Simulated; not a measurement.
**Calculated ⁶⁹Ga NMR of the central transition for La₃ZrGa₅O₁₄**

Cell: a Materials Project structure (computed, not necessarily an observed phase).

Space group P321 (No. 150); a = 8.3557, c = 5.2173 Å, γ = 120.00°.

| site | Wyckoff | site symmetry | x | y | z |
| --- | --- | --- | --- | --- | --- |
| La | 3e | .2. | 0.5735 | 0.0000 | 0.0000 |
| Zr | 1a | 32. | 0.0000 | 0.0000 | 0.0000 |
| Ga5 | 2d | 3.. | 0.3333 | 0.6667 | 0.5302 |
| Ga7 | 3f | .2. | 0.2457 | 0.0000 | 0.5000 |
| O10 | 6g | 1 | 0.1497 | 0.2297 | 0.2454 |
| O16 | 2d | 3.. | 0.3333 | 0.6667 | 0.1810 |
| O18 | 6g | 1 | 0.4585 | 0.1465 | 0.3008 |

One atom of each set is listed.

All values are calculated (DFT, r2SCAN, plane waves and PAW, scalar-relativistic, 500 eV cutoff, Γ-centred 3×3×4 k-points, Fermi–Dirac smearing 0.02 eV), not measured.

⁶⁹Ga has I = 3/2 and Q = 171.0 mb (Pyykkö 2018); at 16.4 T its Larmor frequency is ν₀ = 168.1 MHz. Only the quadrupole interaction is simulated: positions count from each site's isotropic chemical shift, and shift anisotropy, dipolar and J coupling are left out.

Task: Simulate the second-order pattern (static powder, Gaussian broadening 10 kHz) of site Ga5 (4 O at 1.82–1.88 Å).

Result: The calculation gives C_Q = -26.0 MHz and η = 0.00, so ν_Q = 13.0 MHz and the centre of gravity lies at -600 ppm (-101 kHz).

(offset (kHz), height): (-365.5, 0), (-340.2, 95), (-314.8, 100), (-289.4, 65), (-264.0, 53), (-238.6, 46), (-213.2, 42), (-187.8, 40), (-162.4, 37), (-137.0, 36), (-111.6, 35), (-86.2, 35), (-60.9, 34), (-35.5, 34), (-10.1, 34), (15.3, 27), (40.7, 28), (66.1, 30), (91.5, 33), (116.9, 38), (142.3, 46), (167.7, 71), (193.1, 67), (218.5, 0)

An axis of threefold or higher order runs through Ga5, so V_zz lies along it and η is zero.

At this cell the principal stresses reach 5 GPa in size with r2SCAN, which can matter for small gradients. The largest force is 0.4 eV/Å, so the atoms aren't at the calculated equilibrium and relaxing them would move these values.

Run time: the run behind this (23 atoms in its input) took 2.4 min of wall time on one thread of Arm Neoverse V1. Launch command: `dft run input.yaml --threads 1 --pin off --max-ram 2560MiB --backend cpu --events-out ev --progress --plain --runs-dir out`. The host was shared with other jobs. The program was a development build.
